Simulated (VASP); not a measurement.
# Find the fault: TiO₂, relaxation of the atoms

TiO₂, P1 (no. 1), 3 atoms in the cell. PBE; PAW potentials Ti_sv, O (PBE set).

The run ends normally, but its results are wrong: energy higher by 9.90 meV/atom.

The input:

INCAR:
```
SYSTEM = TiO2
GGA = PE
ISMEAR = 0
SIGMA = 1.0
LWAVE = .FALSE.
LCHARG = .FALSE.
ISIF = 2
NSW = 30
PREC = Accurate
LASPH = .TRUE.
LREAL = .FALSE.
ALGO = Normal
EDIFF = 1E-6
NELM = 91
GGA_COMPAT = .FALSE.
IBRION = 2
EDIFFG = -0.01
NELMIN = 4
ENCUT = 520
EFERMI = MIDGAP
KPAR = 8
```

KPOINTS:
```
Automatic mesh
0
Gamma
  5 5 5
  0 0 0
```

POSCAR:
```
TiO2
1.0
    1.4973312015      0.8644845722      6.9815443949
   -1.4973312015      0.8644845722      6.9815443949
    0.0000000000     -1.7289691445      6.9815443949
Ti O
1 2
Direct
    0.0069310000      0.0041530000     -0.0103940000
    0.3692890000      0.3886340000      0.3799230000
    0.6298780000      0.6140950000      0.6237580000
```

Commands:
```
cat potpaw_PBE.64/Ti_sv/POTCAR potpaw_PBE.64/O/POTCAR > POTCAR
mpirun -np 8 vasp_std > vasp.out
```

## Answer

Cause: smearing far too wide.

Changes that mend it:
```
- SIGMA = 1.0
+ SIGMA = 0.03
```

The faulty run was also given a lower NELM and NSW, to keep it short.

The working inputs serve as the yardstick here. Their own meshes and cutoffs needn't be converged.

Timing: 3 timed runs behind this (PBE relaxation; inputs of 3 atoms) took 2.7 min to 2.8 h of wall time each, on 8 MPI ranks of Intel Xeon 6975P-C (Granite Rapids). The hosts were shared with other jobs, which can slow a run.
